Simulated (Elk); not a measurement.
**LiBr: levels along high-symmetry lines**

```
Li Br
1.0
     0.00000    2.72269    2.72269
     2.72269    0.00000    2.72269
     2.72269    2.72269    0.00000
Li Br
1 1
Direct
  0.00000 0.00000 0.00000
  0.50000 0.50000 0.50000
```

Atoms are numbered in the order listed.

Structure from Materials Project entry mp-23259 (possibly hypothetical), not relaxed further.

Method: DFT, PBE, all-electron APW+lo, Dirac cores, scalar-relativistic bands (Elk 11.2.3 with local patches).

The runs use a Γ-centred 9×9×9 k mesh, Fermi–Dirac smearing of 0.0136 eV, R·Kmax = 8 on the mean sphere radius, lmax = 10, no spin polarisation; no run of a second program bears this one out, and levels, gaps and moments can depend on Elk's basis and start.

Points in fractions of the reciprocal vectors of this cell: Γ (0, 0, 0), X (0.5, 0, 0.5), U (0.625, 0.25, 0.625), K (0.375, 0.375, 0.75), L (0.5, 0.5, 0.5), W (0.5, 0.25, 0.75). The path joins them by straight lines in the order Γ–X–U–K–Γ–L–W–X; legs that retrace an earlier one aren't tabulated. Energies are in eV from the top of the valence band.

Question: Is there a gap?

Answer: 5.08 eV.

Question: List the levels between -14 and 8 eV at the symmetry points.

Answer: 
Γ: -13.55, -0.01 (×3), 5.08
X: -12.83, -3.02, -1.20 (×2), 6.30, 7.08
U: -12.85, -2.61, -1.94, -0.91, 6.67
K: -12.85, -2.61, -1.94, -0.91, 6.67
L: -13.04, -3.01, -0.28 (×2), 5.65
W: -12.84, -2.25 (×2), -1.20

Question: What is the character of the state at the top of the valence band on the path?

Answer: Br p 77 % inside the spheres, with 22 % between them (or in higher l).

Question: What is the character of the state at the bottom of the conduction band on the path?

Answer: Br s 19 %, Li s 9 % inside the spheres, with 71 % between them (or in higher l).

Kohn–Sham gaps of semilocal functionals usually fall short of measured ones.

Time and hardware: the Elk run behind this (2 atoms in its input) took 32 s of wall time on one thread (processor not recorded).
